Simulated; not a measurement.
A run of the program:

The input input.yaml:

```yaml
crystal:
  lattice:
    - [1.3622969706, 0.7865225227, 4.24445499]
    - [-1.3622969706, 0.7865225227, 4.24445499]
    - [0.0, -1.5730450454, 4.24445499]
  atoms:
    - { symbol: Pt, position: [0.5, 0.5, 0.5] }
    - { symbol: Cu, position: [0.0, 0.0, 0.0] }
hamiltonian:
  xc: r2scan
  pseudopotentials: { kind: paw }
kpoints:
  mp_grid: { grid: [11, 11, 11] }
scf:
  occupations: { method: fermi_dirac, width: 0.05 }
output:
  forces: true
  stress: true
  eigenvalues: true
relax:
  f_tol: 0.01
  max_steps: 40
  cell: { stress_tol: 0.05 }
```

Potentials or basis: built-in PAW.

Command:

```sh
$ dft run input.yaml --threads 2 --pin off --max-ram 5632MiB --backend cpu --events-out ev --progress --plain --runs-dir out
```

Hardware: 2 threads of Arm Neoverse V2, on a shared host.

**Question.** Estimate the wall time of this run.

**Answer.** Wall time 22 s on 2 threads of Arm Neoverse V2, on a shared host, peak memory 0.46 GiB. Counts: scf iterations 28, plane waves 675, k points 146, bands 23, ion steps 4.
